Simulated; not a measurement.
**Does relaxation matter for the field gradients of K₂CaC₂O₆?**

Start: a structure deposited in the COD.

Space group R-3m:H (No. 166); a = 5.3800, c = 18.1200 Å, γ = 120.00°.

| site | Wyckoff | site symmetry | x | y | z |
| --- | --- | --- | --- | --- | --- |
| K | 6c | 3m | 0.0000 | 0.0000 | 0.2130 |
| Ca | 3a | -3m | 0.0000 | 0.0000 | 0.0000 |
| C | 6c | 3m | 0.0000 | 0.0000 | 0.5860 |
| O | 18h | .m | 0.1380 | 0.8620 | 0.5860 |

One atom of each set is listed; the run and its k-mesh use a cell of 11 atoms with edges of 6.79, 6.79, 6.79 Å.

Method: Kohn–Sham DFT, PBE, plane waves and PAW, scalar-relativistic, 420 eV cutoff, Γ-centred 5×5×5 k-points, Fermi–Dirac smearing 0.02 eV.

The largest force at the start is 0.71 eV/Å. Relaxing the ions at fixed cell moves them by 0.071 Å at most (atom 2, K) and 0.038 Å rms.

| site | moved (Å) | first shell before | first shell after | V_zz before (10²¹ V/m²) | η before |
| --- | --- | --- | --- | --- | --- |
| K | 0.071 | 9 O at 2.80–3.01 Å | 9 O at 2.82–2.97 Å | 2.83 | 0.00 |
| Ca | 0.000 | 6 O at 2.33 Å | 6 O at 2.31 Å | -0.38 | 0.00 |
| C | 0.033 | 3 O at 1.29 Å | 3 O at 1.30 Å | 2.63 | 0.00 |
| O | 0.024 | 1 C at 1.29 Å | 1 C at 1.30 Å | -11.85 | 0.99 |

Task: What are V_zz and η after the relaxation?

Result: 

```csv
site,V_zz after,η after,change of V_zz
K,2.17,0.00,-0.66
Ca,-0.15,0.00,+0.23
C,2.60,0.00,-0.03
O,12.03,0.98,–
```

The largest change of V_zz along a kept axis is on K, from 2.83 to 2.17. In per cent, |V_zz| changes by -23 on K, -1 on C (all sites that start above 0.5, bar those whose gradient vanishes or changes sign or whose main axis turns by over 40°). On O the largest principal value lies along another axis in the second run, so the two V_zz can't be compared directly.

Before: At this cell the principal stresses reach 5 GPa in size with PBE, which can matter for small gradients.

Run times: of two timed runs behind this (inputs of 11 atoms), the shorter took 8.8 s of wall time and the longer 33 s, on one thread of Intel Xeon Platinum 8375C (Ice Lake). Launch command: `dft run input.yaml --threads 1 --pin off --max-ram 2560MiB --backend cpu --events-out ev --progress --plain --runs-dir out`. The hosts were shared, so the times are rough. The program was a development build.
